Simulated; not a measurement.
## CuRhO₂: a fit and a missing row

CuRhO₂, R-3m, a = 3.085 Å, c = 17.023 Å. The structure is a COD entry; whether it is the stable form wasn't checked. The program: r2SCAN, PAW, 500 eV, Γ-centred 12×12×12 mesh on 4 atoms, Gaussian smearing 0.02 eV; no spin polarisation. Shape and atoms are relaxed at each volume; pressure is positive in compression.

| V (Å³/atom) | P (GPa) |
| --- | --- |
| 10.994 | 11.96 |
| 11.345 | 5.58 |
| 11.696 | 0.00 |
| 12.047 | -4.83 |
| 12.398 | ? |

Question: Take V0 = 11.696 Å³/atom, fit the third-order Birch–Murnaghan form to the other rows, and predict the missing pressure.

Answer: With the Eulerian strain f = ½[(V0/V)^(2/3) − 1] and y = P/[3f(1 + 2f)^(5/2)], the form is the line y = B0 + 1.5 B0 (B0′ − 4) f. Rows (f, y): 0.02106, 170.7; 0.01026, 172.3; -0.00976, 173.3. Means f = 0.007187, y = 172.10; Σ(Δf)² = 0.0004891, ΣΔfΔy = -0.03914; the slope is their ratio. y = 172.7 − 80.03 f GPa, so B0 = 172.7 GPa and B0′ = 4 + 2 × (-80.03)/(3 × 172.7) = 3.69. At V = 12.398, f = -0.01906, y = 174.23 and P = -9.04 GPa. The run gave -9.01 GPa, so the fit is 0.03 GPa too low, a small miss on the scale of the series. The form still works here, 33 % of the fitted range beyond its end.

Cost: 5 runs of about 10 core-minutes in all, on AMD EPYC 7R43 (Zen 3) (shared hosts).